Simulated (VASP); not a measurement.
Set up this calculation in VASP 6.6.1, as the native input.

```yaml
Task: relaxation of cell and atoms
Functional: LDA
Potentials_or_basis: VASP PAW LDA potentials, release 64 (Pt, Mo_sv)
Cutoff: 600 eV
k_mesh: 10 × 10 × 6
Occupations: fermi-dirac, width 0.05 eV
Spin: no spin polarisation
Ladder: gaps
Further_INCAR_settings: ALGO = Normal; EDIFF = 1e-06; IBRION = 2; EDIFFG = -0.02; NSW = 60; ISIF = 3
```

The structure of MoPt lies in POSCAR:

```
MoPt
1.0
    2.8214747274      0.0000000000      0.0000000000
   -1.4107373637      2.4434687900      0.0000000000
    0.0000000000      0.0000000000      4.5270880000
Pt Mo
1 1
Direct
    0.3333333333      0.6666666667      0.5000000000
    0.6666666667      0.3333333333      0.0000000000
```

The cell comes from a database or a generator and needn't be the stable form of this composition.

These files were run (other wordings do the same):

INCAR

```
SYSTEM = MoPt
PREC = Accurate ; ENCUT = 600
EDIFF = 1E-6 ; ISMEAR = -1
SIGMA = 0.05 ; LREAL = .FALSE.
LASPH = .TRUE. ; NELM = 60
ALGO = Normal ; ISIF = 3
LWAVE = .FALSE. ; LCHARG = .FALSE.
GGA = CA ; IBRION = 2
NSW = 60 ; EDIFFG = -0.02
```

KPOINTS

```
regular mesh
0
G
  10 10 6
  0 0 0
```

Potentials or basis: VASP PAW LDA potentials, release 64 (Pt, Mo_sv).

Launch:

```console
$ cat potpaw_LDA.64/Pt/POTCAR potpaw_LDA.64/Mo_sv/POTCAR > POTCAR
$ mpirun -np 1 vasp_std > vasp.out
```

It gave:

```yaml
Relaxed_volume: 14.75 Å³/atom
Relaxed_cell: a = 2.757 Å, b = 2.757 Å, c = 4.481 Å, α = 90.00°, β = 90.00°, γ = 120.00°
Space_group_after_relaxing_to_0.05_Å: P-6m2 (No. 187)
Energy_gained_by_relaxing: 43.4 meV/atom
Ionic_steps: 7
Pressure_after_relaxing: 0.1 GPa
Band_gap_on_the_k_mesh: none (metal or under the smearing width)
```

Run time: 110 s on 1 thread of Intel(R) Xeon(R) Platinum 8259CL CPU @ 2.50GHz (Skylake/Cascade Lake), with other jobs on the host, peak memory 0.18 GiB.
